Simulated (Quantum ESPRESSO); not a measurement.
Runs of Quantum ESPRESSO 7.5 on LuPd3. Symmetry: Pm-3m, No. 221, cubic system. Conventional cell: a = 4.029 Å, b = 4.029 Å, c = 4.029 Å, α = 90.00°, β = 90.00°, γ = 90.00°. Lu (site symmetry m-3m) has 12 Pd at 2.85 Å as nearest neighbours. Pd (site symmetry 4/mmm) is surrounded by 4 Lu at 2.85 Å and 8 Pd at 2.85 Å. 

```csv
task,level,potentials or basis,U,cell,k mesh,smearing,mixing beta,k mesh for the Wannier functions,projections,form of the LDA correlation,start of the occupations,gap on the mesh (eV),pressure (GPa)
Wannier functions,PBE,JTH 2.0 PBE,-,as given,5 × 5 × 5,fermi-dirac 0.05 eV,0.5,4 × 4 × 4,"Lu spd, Pd spd",-,-,none,11.5
phonons,LDA,JTH 2.0 LDA,-,relaxed,5 × 5 × 5,methfessel-paxton 0.136 eV,0.5,-,-,PW92,-,none,-0.2
Hubbard U by linear response,PBE+U,JTH 2.0 PBE,Pd d U = 0.0001 eV,as given,6 × 6 × 6,cold 0.2 eV,0.3,-,-,-,default,none,(a)
phonons,PBE,JTH 2.0 PBE,-,relaxed,5 × 5 × 5,methfessel-paxton 0.136 eV,0.5,-,-,-,-,none,0.2
```

Alike in all rows: no spin polarisation; cutoff (eV) 490.

Problem. Estimate the missing entries.

Solution. (a) 11.8.

Caveats: the cutoff is low for these files, which shifts pressure and relaxed volume; the mesh is thin for the phonons of a metal (some runs); spin-orbit coupling is left out, which moves the levels of the heavy elements (some runs); the Wannier minimisation didn't converge (some runs); the computed U isn't converged in cell size (some runs); on PAW files with symmetry the computed U can be off by some tenths of an eV for atoms off the origin (some runs); U without spin polarisation on a metal has little footing (some runs).

A k mesh can miss the band edges, and the runs leave out spin-orbit coupling on Lu, Pd.

A gap of «none» marks a metal or a gap under the smearing width.

Timing: 4 timed runs behind this needed 13 to 50 min of wall time each, on one thread of various Arm Neoverse and Intel Xeon processors. Among them: LDA phonon run, 22 min; PBE phonon run, 50 min. This isn't a like-for-like benchmark. The hosts were shared with other jobs.
